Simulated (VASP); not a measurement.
# CrB: single point with PBE

Crystal: CrB.

```
Cr B
1.0
     1.48000   -3.90500    0.00000
     1.48000    3.90500    0.00000
     0.00000    0.00000    2.94000
Cr B
2 2
Direct
  0.82435 0.11156 0.75868
  0.11635 0.81956 0.25868
  0.57965 0.48444 0.74132
  0.47965 0.58444 0.24132
```

The cell isn't the ideal one: all B atoms moved 0.2 Å in one direction.

```yaml
Program: VASP 6.6.1
Task: single point
Functional: PBE
Potentials_or_basis: VASP PAW PBE potentials, release 64 (Cr_pv, B)
Cutoff: 520 eV
k_mesh: 10 × 10 × 9
Occupations: fermi-dirac, width 0.05 eV
Spin: collinear spin, ferromagnetic start
Starting_moments: "[3.0, 3.0, 0.0, 0.0] μB"
Further_INCAR_settings: ALGO = Normal; EDIFF = 1e-07; NBANDS = 27
```

| Quantity | Value |
| --- | --- |
| Pressure | 5.4 GPa |
| Largest force | 3.656 eV/Å |
| Band gap on the k mesh | none (metal or under the smearing width) |
| Net moment | 0.00 μB per cell |
| Valence electrons inside the program's atomic spheres | Cr 11.15, 11.09; B 2.08 |

Forces on the atoms (eV/Å):
```
Cr   2.509  1.313 -0.445
Cr   2.107 -0.379 -0.397
B   -2.370 -2.755  0.393
B   -2.246  1.821  0.450
```

Stress tensor (GPa, compression positive):
```
-1.00  1.92 -2.12
 1.92 11.65 -0.06
-2.12 -0.06  5.63
```

Levels at points of the mesh, in eV from the Fermi level:
Spin up:
| k point | band 12 | band 13 | band 14 | band 15 | band 16 | band 17 | band 18 | band 19 |
| --- | --- | --- | --- | --- | --- | --- | --- | --- |
| (0.00, 0.00, 0.00) | -3.35 | -1.57 | -0.82 | -0.39 | -0.26 | 0.72 | 0.89 | 1.22 |
| (0.50, 0.00, 0.00) | -2.68 | -1.80 | -1.62 | -0.53 | -0.09 | 0.70 | 0.84 | 1.11 |
| (0.00, 0.50, 0.00) | -2.76 | -1.85 | -1.56 | -0.50 | -0.08 | 0.72 | 0.79 | 1.15 |
| (0.50, 0.50, 0.00) | -2.67 | -2.19 | -0.50 | -0.20 | 0.56 | 0.76 | 0.78 | 1.68 |
Spin down:
```tsv
k point	band 11	band 12	band 13	band 14	band 15	band 16	band 17	band 18	band 19	band 20
(0.00, 0.00, 0.00)	-3.66	-3.35	-1.57	-0.82	-0.39	-0.26	0.72	0.89	1.22	3.25
(0.50, 0.00, 0.00)	-3.98	-2.68	-1.80	-1.62	-0.53	-0.09	0.70	0.84	1.11	3.07
(0.00, 0.50, 0.00)	-4.13	-2.76	-1.85	-1.56	-0.50	-0.08	0.72	0.79	1.15	3.06
(0.50, 0.50, 0.00)	-3.46	-2.67	-2.19	-0.50	-0.20	0.56	0.76	0.78	1.68	2.32
```

Run time: 15 min on 1 thread of Intel(R) Xeon(R) Platinum 8259CL CPU @ 2.50GHz (Skylake/Cascade Lake) (shared host), peak memory 0.64 GiB.

Caveat: the starting moments collapsed, and a magnetic state may lie lower; forces of over 1 eV/Å show positions far from the minimum, so gaps and moduli don't describe the material at rest.
